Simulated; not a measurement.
## CaSi3Ir: the effect of functional

The system is CaSi3Ir.

```
Ir Ca Si
1.0
    -2.09450    2.09450    4.94328
     2.09450   -2.09450    4.94328
     2.09450    2.09450   -4.94328
Ir Ca Si
1 1 3
Direct
  0.64712 0.64712 0.00000
  0.99997 0.99997 0.00000
  0.75904 0.25904 0.50000
  0.25904 0.75904 0.50000
  0.40895 0.40895 0.00000
```

The cell is a database's computed one.

Alike in all runs:

| Property | Result |
| --- | --- |
| Program | unnamed code |
| Task | band structure |
| Potentials or basis | built-in PAW |
| k mesh | 7 × 7 × 7 |
| Occupations | fermi-dirac, width 0.05 eV |
| Spin | no spin polarisation |

Q: One run gave: pressure -0.4 GPa; largest force 0.16 eV/Å. Which functional did it use?
A. RPBE
B. LDA
C. PBEsol
D. revPBE
E. r2SCAN

A: E.

```tsv
functional	cutoff	pressure (GPa)	largest force (eV/Å)
LDA	420 eV (not typed: the program's choice for these potentials)	-4.5	0.29
PBE	420 eV (not typed: the program's choice for these potentials)	1.7	0.10
PBEsol	420 eV (not typed: the program's choice for these potentials)	-1.8	0.20
RPBE	420 eV (not typed: the program's choice for these potentials)	3.9	0.13
revPBE	420 eV (not typed: the program's choice for these potentials)	3.4	0.12
BLYP	420 eV (not typed: the program's choice for these potentials)	7.0	0.21
r2SCAN	500 eV (not typed: the program's choice for these potentials)	-0.4	0.16
```

Caveats: the PAW data sets come from PBE, with cores solved anew for the run's functional, which leaves a small shift of forces and pressure (some runs).

Wall time of the runs with 5 atoms in the input: PBEsol band structure, 22 s; RPBE band structure, 22 s; PBE band structure, 23 s; BLYP band structure, 23 s; LDA band structure, 32 s; revPBE band structure, 33 s; r2SCAN band structure, 37 s. They ran on 2 threads of Arm Neoverse V1. This isn't a like-for-like benchmark. The hosts were shared, so the times are rough. The program was a development build.
